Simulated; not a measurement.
# TaSe2: relaxation of cell and atoms with BLYP

Crystal: TaSe2.

```
Ta Se
1.0
     3.43000    0.00000    0.00000
    -1.71500    2.97047    0.00000
     0.00000    0.00000   12.71000
Ta Se
2 4
Direct
  0.00000 0.00000 0.75000
  0.00000 0.00000 0.25000
  0.66667 0.33333 0.88200
  0.33333 0.66667 0.38200
  0.66667 0.33333 0.61800
  0.33333 0.66667 0.11800
```

- Program: an electronic-structure code
- Task: relaxation of cell and atoms
- Functional: BLYP
- Potentials or basis: built-in PAW
- Cutoff: 420 eV (not typed: the program's choice for these potentials)
- k mesh: 7 × 7 × 2
- Occupations: fermi-dirac, width 0.05 eV
- Spin: no spin polarisation

```json
{
 "Relaxed volume": "35.46 Å³/atom",
 "Relaxed cell": "a = 3.554 Å, b = 3.554 Å, c = 19.446 Å, α = 90.00°, β = 90.00°, γ = 120.00°",
 "Space group after relaxing (to 0.05 Å)": "P6_3/mmc (No. 194)",
 "Energy gained by relaxing": "92.0 meV/atom",
 "Ionic steps": "25",
 "Pressure after relaxing": "0.0 GPa",
 "Band gap on the k mesh": "none (metal or under the smearing width)"
}
```

Step by step:
```
step  energy change (eV)  largest force (eV/Å)  volume (Å³)
   1              0.0000                0.3065       129.50
   2             -0.3391                0.2879       146.70
   3             -0.4430                0.1039       150.80
   4             -0.4755                0.1101       155.03
   5             -0.4926                0.0365       160.32
   6             -0.4955                0.0106       166.06
   7             -0.4962                0.0158       164.51
   8             -0.4962                0.0018       164.65
   9             -0.5141                0.0006       164.65
  10             -0.5214                0.0088       168.95
  11             -0.5286                0.0596       175.76
  12             -0.5320                0.0136       179.45
  13             -0.5345                0.0669       186.24
  14             -0.5353                0.0021       187.63
  15             -0.5348                0.0192       191.12
  16             -0.5351                0.0000       190.20
  17             -0.5352                0.0002       189.87
  18             -0.5430                0.0003       189.87
  19             -0.5451                0.0161       194.81
  20             -0.5460                0.0728       202.62
  21             -0.5478                0.0085       208.68
  22             -0.5472                0.0413       213.17
  23             -0.5474                0.0207       213.02
  24             -0.5475                0.0000       212.73
  25             -0.5521                0.0008       212.73
```

Final structure:
```cif
data_structure
_symmetry_space_group_name_H-M 'P 1'
_symmetry_Int_Tables_number 1
_cell_length_a 3.5541
_cell_length_b 3.5541
_cell_length_c 19.4460
_cell_angle_alpha 90.000
_cell_angle_beta 90.000
_cell_angle_gamma 120.000
_cell_volume 212.73
loop_
_atom_site_label
_atom_site_type_symbol
_atom_site_fract_x
_atom_site_fract_y
_atom_site_fract_z
_atom_site_occupancy
Ta1 Ta 0.00000 0.00000 0.75000 1
Ta2 Ta 0.00000 0.00000 0.25000 1
Se1 Se 0.66667 0.33333 0.83617 1
Se2 Se 0.33333 0.66667 0.33617 1
Se3 Se 0.66667 0.33333 0.66383 1
Se4 Se 0.33333 0.66667 0.16383 1
```

Levels at points of the mesh, in eV from the Fermi level:
| k point | band 42 | band 43 | band 44 | band 45 | band 46 | band 47 |
| --- | --- | --- | --- | --- | --- | --- |
| (0.00, 0.00, 0.00) | -1.06 | -1.06 | -1.06 | 0.72 | 0.78 | 2.89 |
| (0.00, 0.00, -0.50) | -1.06 | -1.06 | -1.06 | 0.75 | 0.75 | 2.89 |

It took 120 s on 2 threads of Arm Neoverse V1 (shared host), peak memory 0.57 GiB.

Caveat: the volume moved by over 15 %; the plane-wave basis is chosen anew once the cell has moved, so the energies of steps on either side of that aren't comparable; this functional lacks dispersion, which binds the layers, so the pressure and a relaxed spacing across them are unreliable, and here the layers came unbound; the PAW data sets come from PBE, with cores solved anew for the run's functional, which leaves a small shift of forces and pressure. Spin-orbit coupling is left out, which matters for the levels of Ta.
